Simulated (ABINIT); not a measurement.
CuCl2:

```
Cu Cl
1.0
     4.52065    0.00000    0.00000
     0.00000    4.52065    0.00000
     0.00000    0.00000    4.31771
Cu Cl
1 2
Direct
  0.00000 0.00000 0.00000
  0.00000 0.50000 0.00000
  0.50000 0.00000 0.00000
```

Measurements of this composition are mostly on another form, of space group No. 12.

* Program: ABINIT 10.8.3 (patched build)
* Task: single point
* Functional: PBE
* Potentials or basis: JTH PAW PBE v2.0
* Cutoff: 707 eV
* k mesh: 6 × 6 × 6
* Occupations: fermi-dirac, width 0.05 eV
* Spin: no spin polarisation

On this cell: pressure 0.4 GPa; largest force under 0.003 eV/Å; band gap on the k mesh none (metal or under the smearing width).

The same run follows on a disturbed copy (atoms moved at random, drawn with an rms of 0.05 Å):

```xyz
3
Lattice="4.5206 0.0000 0.0000 0.0000 4.5206 0.0000 0.0000 0.0000 4.3177" Properties=species:S:1:pos:R:3 pbc="T T T"
Cu   -0.0399    0.0011    0.0457
Cl    0.0392    2.2606    0.0001
Cl    2.2938    0.0344    0.0035
```

**Question.** What does the disturbed cell give?

**Answer.** The energy (extrapolated to zero smearing) moves by +5.3 meV/atom; pressure 0.5 GPa; largest force 0.602 eV/Å; band gap on the k mesh none (metal or under the smearing width).

Forces in eV/Å, atoms in the order of the input:
```
Cu   0.505 -0.043  0.032
Cl   0.097  0.069 -0.023
Cl  -0.602 -0.026 -0.008
```

Stress tensor (GPa, compression positive):
```
 0.89 -0.02  0.04
-0.02  0.30  0.00
 0.04  0.00  0.23
```

Caveats: an odd number of electrons without spin polarisation forces a metal; a magnetic or distorted state may lie lower; the run has no spin polarisation; semilocal functionals often make such compounds metallic where correlation or magnetic order opens a gap, which also shifts bond lengths; this functional lacks dispersion, which binds the layers, so the pressure and a relaxed spacing across them are unreliable (some runs).

Run times: of two timed runs behind this (PBE single point; inputs of 3 atoms), the shorter took 2.1 min of wall time and the longer 6.3 min, on one thread of Arm Neoverse V2. Launch command: `abinit run.abi > log 2>&1`. The hosts were shared with other jobs, which can slow a run.
